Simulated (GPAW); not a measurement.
Ta3W:

```
CELL_PARAMETERS angstrom
0.00000 3.26717 3.26717
3.26717 0.00000 3.26717
3.26717 3.26717 0.00000
ATOMIC_POSITIONS crystal
W 0.00000 0.00000 0.00000
Ta 0.50000 0.50000 0.50000
Ta 0.75000 0.75000 0.75000
Ta 0.25000 0.25000 0.25000
```

The cell comes from a database or a generator and needn't be the stable form of this composition.

Base run:

```yaml
Program: GPAW 26.7.0
Functional: PBEsol
Potentials_or_basis: PAW data sets generated in the run's folder for this functional
Cutoff: 600 eV
Basis: pw
k_mesh: 7 × 7 × 7
Occupations: fermi-dirac, width 0.05 eV
Spin: no spin polarisation
```

Its results: pressure -4.8 GPa.

Q: The run is repeated on the same cell with these changes: functional from PBEsol to LDA; potentials or basis from PAW data sets generated in the run's folder for this functional to the program's PAW data sets (release 1.2.1) made for this functional. What comes out?

A: Pressure -10.4 GPa.

Not every run made on this cell is shown here.

Wall times with 4 atoms in the input: PBEsol single point, 64 s on one thread of Arm Neoverse V1; LDA band structure, 2.5 min on one thread of Arm Neoverse V2. Each time covers all that its run computed. The hosts were shared with other jobs, which can slow a run.
